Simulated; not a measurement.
These are results of DFT PBE, scalar-relativistic, plane waves, PAW, not measurements. All cells share a 420 eV cutoff and Γ-centred k meshes spaced about 0.3 Å⁻¹ or finer (0.25 for metals, 2π included). No spin polarisation. Cell and atoms relax within the symmetry of the start, first on a coarse mesh.

One candidate of a structure search for LaB6 was a random cell (Amm2), with a guessed size:

```cif
data_structure
_symmetry_space_group_name_H-M 'Amm2'
_symmetry_Int_Tables_number 38
_cell_length_a 4.1980
_cell_length_b 7.6043
_cell_length_c 5.3494
_cell_angle_alpha 90.000
_cell_angle_beta 90.000
_cell_angle_gamma 90.000
_cell_volume 170.77
loop_
_atom_site_label
_atom_site_type_symbol
_atom_site_symmetry_multiplicity
_atom_site_Wyckoff_symbol
_atom_site_fract_x
_atom_site_fract_y
_atom_site_fract_z
_atom_site_occupancy
La1 La 2 a 0.00000 0.00000 0.38225 1
B1 B 8 f 0.71233 0.28922 0.34955 1
B2 B 4 e 0.50000 0.71972 0.65587 1
```

Question: What does it relax into?

Answer: It goes from Amm2 at 12.2 Å³/atom to Cmmm at 11.0 Å³/atom. Conventional cell: a = 5.082 Å, b = 8.600 Å, c = 3.508 Å. La has 20 B at 2.93–3.07 Å; B on a site of symmetry m has 4 B at 1.68–1.79 Å, 2 B at 2.85 Å, 3 La at 2.93–3.07 Å and 3 B at 2.98–3.00 Å; around B on a site of symmetry 2/m lie 4 B at 1.68 Å, 2 B at 2.54 Å, 4 B at 2.98 Å and 4 La at 3.05 Å.

```xyz
7
Lattice="2.5412 -4.2999 0.0000 2.5412 4.2999 0.0000 0.0000 0.0000 3.5079" Properties=species:S:1:pos:R:3 pbc="T T T"
La    0.0000    0.0000    0.0000
B     2.5412   -1.5016    0.8582
B     2.5412    1.5016    2.6497
B     2.5412    1.5016    0.8582
B     2.5412   -1.5016    2.6497
B     1.2706   -2.1500    1.7539
B     1.2706    2.1500    1.7539
```

Question: Compare it with the best structure found for LaB6 at this level.

Answer: It lies 0.61 eV/atom above the lowest cell, into which a cell as deposited in COD also relaxes. Space group Pm-3m (No. 221), cubic, a = 4.155 Å. Around La lie 24 B at 3.05 Å; B is surrounded by 1 B at 1.66 Å, 4 B at 1.76 Å, 1 B at 2.49 Å and 4 La at 3.05 Å. Counting B atoms around La (those within 1.25 times the shortest such distance or 1.15 times the sum of covalent radii, 1.27 where that leaves under three), the guess's end has La 20 and the lowest cell has La 24. The guess's end holds B–B nets (shortest 1.68 Å); the lowest cell holds B–B bonds in all directions (shortest 1.66 Å). The lowest cell has 10.2 Å³/atom and no gap on its mesh; the guess's end has none either.

The guess's end is held by its symmetry and can be a saddle point. Forms with larger cells weren't tried and may lie lower. Some types were kept out of the candidates beforehand, so the set may lack a known form.

The layered boride is a poor competitor to the cubic hexaboride, lying 0.61 eV/atom higher and taking up more volume. The cubic cell is the familiar framework of B6 octahedra, in which each B has 4 B neighbours at 1.76 Å within its cage and one at 1.66 Å in the next. The shorter link is close to an ordinary two-centre bond, while the cage edges share electrons through multicentre bonding. In the net, B keeps only 4 short B contacts and the boron layers are not bonded to each other, so the loss of the three-dimensional framework is probably the main cost. Close La–La contacts along the 3.508 Å axis may add to it, but the total energies do not separate the two contributions.

The missing gap in the cubic form fits electron counting: the boron framework needs two electrons per B6 unit, and trivalent La supplies one more, which enters the conduction band. Since both structures lack a gap, metallicity does not explain the preference.

Run times: 4 of the runs behind this (PBE cell relaxation; inputs of 7 atoms) took 6.8 to 99 s of wall time each, on one thread of Intel Xeon 6975P-C (Granite Rapids). Launch command: `dft run input.yaml --threads 1 --pin off --max-ram 2560MiB --backend cpu --events-out ev --progress --plain --runs-dir out`. The hosts were shared, and the program was a development build.
